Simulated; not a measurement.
## CdHgTe₂: a faulty run and its cure

Someone meant to compute CdHgTe₂ with PBE, plane waves and PAW and wrote this input.

```yaml
crystal:
  lattice:
    - [2.3236307016, 1.341548811, 7.5833531998]
    - [-2.3236307016, 1.341548811, 7.5833531998]
    - [0.0, -2.6830976221, 7.5833531998]
  atoms:
    - { symbol: Cd, position: [0.99982653, 0.99982653, 0.99982653] }
    - { symbol: Hg, position: [0.50000908, 0.50000908, 0.50000908] }
    - { symbol: Te, position: [0.12481884, 0.12481884, 0.12481884] }
    - { symbol: Te, position: [0.62534555, 0.62534555, 0.62534555] }
basis:
  ecutwfc: 420
kpoints:
  mp_grid: { grid: [12, 12, 12] }
hamiltonian:
  xc: optb88
scf:
  occupations: { method: gaussian, width: 0.1 }
output:
  forces: true
  stress: true
  eigenvalues: true
```

Command:

```bash
dft run input.yaml --threads 1 --pin off --max-ram 2560MiB --backend cpu --events-out ev --progress --plain --runs-dir out
```

The program printed:

```text
Error: YAML parse error: error: line 16 column 7: hamiltonian.xc: unknown variant `optb88`, expected one of `lda`, `lda-pw`, `pw92`, `pbe`, `pbesol`, `rpbe`, `revpbe`, `blyp`, `pbe0`, `revpbe0`, `b3lyp`, `b3lyp5`, `hse06`, `wpbeh`, `hiss`, `lc_wpbe`, `cam_b3lyp`, `hf`, `r2scan`, `r2scanh`, `r2scan0`, `r2scan50`
  --> <input>:16:7
   |
14 |   mp_grid: { grid: [12, 12, 12] }
15 | hamiltonian:
16 |   xc: optb88
   |       ^ hamiltonian.xc: unknown variant `optb88`, expected one of `lda`, `lda-pw`, `pw92`, `pbe`, `pbesol`, `rpbe`, `revpbe`, `blyp`, `pbe0`, `revpbe0`, `b3lyp`, `b3lyp5`, `hse06`, `wpbeh`, `hiss`, `lc_wpbe`, `cam_b3lyp`, `hf`, `r2scan`, `r2scanh`, `r2scan0`, `r2scan50`
17 | scf:
18 |   occupations: { method: gaussian, width: 0.1 }
   |
```

Task: Why did this happen?

Result: The fault is a functional's name that the program doesn't know. The name isn't in the program's list. The cure is a listed name.

The change to the input:

```diff
 hamiltonian:
-  xc: optb88
+  xc: pbe
```

The mended run converges, with a pressure of 1.09 GPa, a largest force of 0.023 eV/Å, no gap.

Time of the mended run: 89 s on 1 thread of Intel(R) Xeon(R) Platinum 8488C (Sapphire Rapids) (shared host), peak memory 1 GiB.